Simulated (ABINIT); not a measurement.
CrN, 2 atoms in the cell. It takes space group Fm-3m (No. 225, cubic). Conventional cell: a = 4.199 Å, b = 4.199 Å, c = 4.199 Å, α = 90.00°, β = 90.00°, γ = 90.00°. Around Cr (site symmetry m-3m) lie 6 N at 2.10 Å. Around N (site symmetry m-3m) lie 6 Cr at 2.10 Å. The cell is a database's computed one. The cell isn't the ideal one: cell relaxed.

```yaml
Program: ABINIT 10.8.3 (patched build)
Task: single point
Functional: PBEsol
Potentials_or_basis: unnamed-code PAW PBE default generated set, frozen core
Cutoff: 435 eV
k_mesh: 8 × 8 × 8
Occupations: fermi-dirac, width 0.05 eV
Spin: collinear spin, ferromagnetic start
Starting_moments: "[3.0, 0.0] μB"
Hubbard_terms: Cr d U = 6.2 eV, J = 0.5 eV
Double_counting_usepawu: 2
Fine-grid_cutoff: 870.764 eV
```

Potentials or basis: unnamed-code PAW PBE default generated set, frozen core.

Run with:

```bash
$ abinit run.abi > log 2>&1
```

Hardware: 1 thread of Intel(R) Xeon(R) 6975P-C (Granite Rapids), with other jobs on the host.

Q: Estimate the wall time of this run.

A: Wall time 3 min on 1 thread of Intel(R) Xeon(R) 6975P-C (Granite Rapids), with other jobs on the host, peak memory 0.39 GiB. Counts: scf iterations 20, mpi ranks 1, k points 260, bands 15, plane waves 391.
